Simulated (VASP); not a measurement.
Wanted: the native input for a VASP 6.6.1 run.

```yaml
Task: relaxation of cell and atoms
Functional: PBE
Potentials_or_basis: VASP PAW PBE potentials, release 64 (Hf_pv, H)
Cutoff: 600 eV
k_mesh: 8 × 8 × 8
Occupations: gaussian, width 0.1 eV
Spin: no spin polarisation
Dipole_correction: no
Further_INCAR_settings: ALGO = Normal; EDIFF = 1e-06; IBRION = 2; EDIFFG = -0.04; NSW = 60; ISIF = 3
```

The structure of HfH2 lies in POSCAR:

```
HfH2
1.0
   -1.7307060000      1.7307060000      2.1448000000
    1.7307060000     -1.7307060000      2.1448000000
    1.7307060000      1.7307060000     -2.1448000000
Hf H
1 2
Direct
    0.0000000000      0.0000000000      0.0000000000
    0.2500000000      0.7500000000      0.5000000000
    0.7500000000      0.2500000000      0.5000000000
```

The cell comes from a database or a generator and needn't be the stable form of this composition.

One way to write it, as run:

INCAR

```
  PREC = Accurate
  ENCUT = 600
  EDIFF = 1E-6
  ISMEAR = 0
  SIGMA = 0.1
  LREAL = False
  LASPH = True
  NELM = 100
  ALGO = Normal
  ISIF = 3
  LWAVE = False
  LCHARG = False
  GGA = PE
  IBRION = 2
  NSW = 60
  EDIFFG = -0.04
```

KPOINTS

```
Automatic mesh
0
Gamma
  8 8 8
```

Potentials or basis: VASP PAW PBE potentials, release 64 (Hf_pv, H).

The run is started by

```console
$ cat potpaw_PBE.64/Hf_pv/POTCAR potpaw_PBE.64/H/POTCAR > POTCAR
$ mpirun -np 1 vasp_std > vasp.out
```

It gave:

| Quantity | Value |
| --- | --- |
| Relaxed volume | 8.74 Å³/atom |
| Relaxed cell | a = 3.275 Å, b = 3.275 Å, c = 3.275 Å, α = 115.70°, β = 115.70°, γ = 97.63° |
| Space group after relaxing (to 0.05 Å) | I4/mmm (No. 139) |
| Energy gained by relaxing | 1.1 meV/atom |
| Ionic steps | 2 |
| Pressure after relaxing | -0.5 GPa |
| Band gap on the k mesh | none (metal or under the smearing width) |

Wall time 15 s on 1 thread of Intel(R) Xeon(R) 6975P-C (Granite Rapids), on a shared host, peak memory 0.17 GiB.
